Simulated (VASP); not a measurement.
Crystal: ThS.

```
Th S
1.0
     0.00000    2.84100    2.84100
     2.84100    0.00000    2.84100
     2.84100    2.84100    0.00000
Th S
1 1
Direct
  0.00000 0.00000 0.00000
  0.50000 0.50000 0.50000
```

| Quantity | Value |
| --- | --- |
| Program | VASP 6.6.1 |
| Task | relaxation of cell and atoms |
| Functional | r2SCAN |
| Potentials or basis | VASP PAW PBE potentials, release 64 (Th, S) |
| Cutoff | 600 eV |
| k mesh | 8 × 8 × 8 |
| Occupations | gaussian, width 0.05 eV |
| Spin | no spin polarisation |

At the start: pressure 3.2 GPa; volume 22.93 Å³/atom.

Where does the relaxation end?

Over 3 steps the energy falls by 4.5 meV/atom and the volume is 23.45 Å³/atom (+2.2 %); space group Fm-3m (No. 225, to 0.05 Å).

Step by step:
| step | energy change (eV) | largest force (eV/Å) | pressure (GPa) | volume (Å³) |
| --- | --- | --- | --- | --- |
| 1 | 0.0000 | 0.0000 | 3.20 | 45.86 |
| 2 | 0.0242 | 0.0000 | -4.87 | 48.97 |
| 3 | -0.0090 | 0.0000 | -0.05 | 46.89 |

Final structure:
```
Th S
1.0
     0.00000    2.86215    2.86215
     2.86215    0.00000    2.86215
     2.86215    2.86215    0.00000
Th S
1 1
Direct
  0.00000 0.00000 0.00000
  0.50000 0.50000 0.50000
```

Caveat: the PAW data sets were made with another functional, which shifts forces and pressure a little.

Run time: the r2SCAN cell relaxation behind this (2 atoms in its input) took 3.2 min on one MPI rank of Intel Xeon Platinum 8259CL (Skylake/Cascade Lake). Launch command: `mpirun -np 1 vasp_std > vasp.out`. The host was shared with other jobs, which can slow a run.
